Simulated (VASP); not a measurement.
Runs of VASP 6.6.1 on Pa. The structure is tetragonal, space group I4/mmm (No. 139). The conventional cell has a = 3.925 Å, b = 3.925 Å, c = 3.238 Å, α = 90.00°, β = 90.00°, γ = 90.00°. Around Pa (site symmetry 4/mmm) lie 10 Pa at 3.21 to 3.24 Å. 

```tsv
level	spin	U	cell	smearing	pressure (GPa)	moment (μB)
revPBE+U	non-collinear, zero start, SOC	Pa f U = 7.0 eV	volume scaled by 0.96	fermi-dirac 0.1 eV	29.4	0.00
PBE	off	-	as given	fermi-dirac 0.02 eV	(a)	-
revPBE+U	non-collinear, zero start, SOC	Pa f U = 7.0 eV	volume scaled by 1.02	fermi-dirac 0.1 eV	18.2	0.00
revPBE+U	non-collinear, zero start, SOC	Pa f U = 7.0 eV	volume scaled by 1.06	fermi-dirac 0.1 eV	12.2	0.00
```

Alike in all rows: task single point; potentials or basis VASP PAW PBE potentials, release 64 (Pa); k mesh 8 × 8 × 8; cutoff (eV) 520.

Task: Estimate the missing entries.

Result: (a) -1.1.

Caveats: the PAW data sets were made with another functional, which shifts forces and pressure a little (some runs); the U is typed as a test and isn't derived for this compound (some runs).

Wall time of the runs: PBE single point, 11 s; revPBE+U single point with spin-orbit coupling (3 runs), 65 s to 3.1 min each. They ran on one MPI rank of AMD EPYC 9R45 (Zen 5). Launch command of the longest: `mpirun -np 1 vasp_ncl > vasp.out`. This isn't a like-for-like benchmark. The hosts were shared with other jobs.
